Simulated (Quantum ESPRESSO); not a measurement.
Runs of Quantum ESPRESSO 7.5 on MnAu. It takes space group P4/mmm (No. 123, tetragonal). Conventional cell: a = 3.189 Å, b = 3.189 Å, c = 3.310 Å, α = 90.00°, β = 90.00°, γ = 90.00°. Au (site symmetry 4/mmm) has 8 Mn at 2.80 Å and 4 Au at 3.19 Å as nearest neighbours. Mn (site symmetry 4/mmm) has 8 Au at 2.80 Å and 4 Mn at 3.19 Å as nearest neighbours. The cell comes from a database or a generator and needn't be the stable form of this composition.

| level | U | gap on the mesh (eV) | pressure (GPa) | moment (μB) |
| --- | --- | --- | --- | --- |
| PBEsol | - | none | -7.9 | (b) |
| PBEsol+U | Au d U = 6 eV, Mn d U = 6 eV | none | 9.0 | 4.78 |
| PBEsol+U | Au d U = 5 eV, Mn d U = 5 eV | none | 6.9 | (a) |
| PBEsol+U | Au d U = 8 eV, Mn d U = 8 eV | none | (c) | 4.85 |
| PBEsol+U | Au d U = 3 eV, Mn d U = 3 eV | none | 1.8 | 4.59 |

Alike in all rows: task single point; potentials or basis GBRV 1.5 PBEsol; spin collinear, ferromagnetic start; cell as given; k mesh 8 × 8 × 8; cutoff (eV) 612; smearing fermi-dirac 0.05 eV.

Estimate the missing entries.

(a) 4.74; (b) 4.14; (c) 12.8.

Caveats: the U is typed as a test and isn't derived for this compound (some runs).

A k mesh can miss the band edges, and the runs leave out spin-orbit coupling on Au.

A gap of «none» marks a metal or a gap under the smearing width.

Wall-clock times with 2 atoms in the input: PBEsol single point, 33 s; PBEsol+U single point (4 runs), 34 to 36 s each. They ran on 2 MPI ranks of Arm Neoverse V2. Launch command: `OMP_NUM_THREADS=1 mpirun -n 2 pw.x -nk 2 -in pw.in > pw.out`. Each time covers all that its run computed. The hosts were shared, so the times are rough.
